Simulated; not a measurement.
# TaRu: the effect of functional

TaRu:

```xyz
2
Lattice="3.1129 0.0000 0.0000 0.0000 3.1129 0.0000 0.0000 0.0000 3.4555" Properties=species:S:1:pos:R:3 pbc="T T T"
Ta    1.5564    1.5564    1.7277
Ru    0.0000    0.0000    0.0000
```

The cell isn't the ideal one: volume scaled by 1.06.

Alike in all runs:

| Property | Result |
| --- | --- |
| Program | unnamed code |
| Task | single point |
| Potentials or basis | all-electron LAPW, scalar-relativistic |
| Cutoff | 262 eV (chosen from the basis error) |
| Basis error allowed | 0.001 eV/atom |
| k mesh | 9 × 9 × 8 |
| Occupations | fermi-dirac, width 0.05 eV |
| Spin | no spin polarisation |

**Question.** One run gave: pressure -14.6 GPa. Which functional did it use?
A. LDA
B. r2SCAN
C. PBEsol

**Answer.** B.

```tsv
functional	pressure (GPa)
LDA	-22.7
PBEsol	-17.8
r2SCAN	-14.6
```

Runs at the PBE level aren't shown here.

Time and hardware: 3 timed runs behind this (inputs of 2 atoms) took 30 to 36 s of wall time each, on one thread of AMD EPYC 7R43 (Zen 3). The hosts were shared, so the times are rough. The program was a development build.
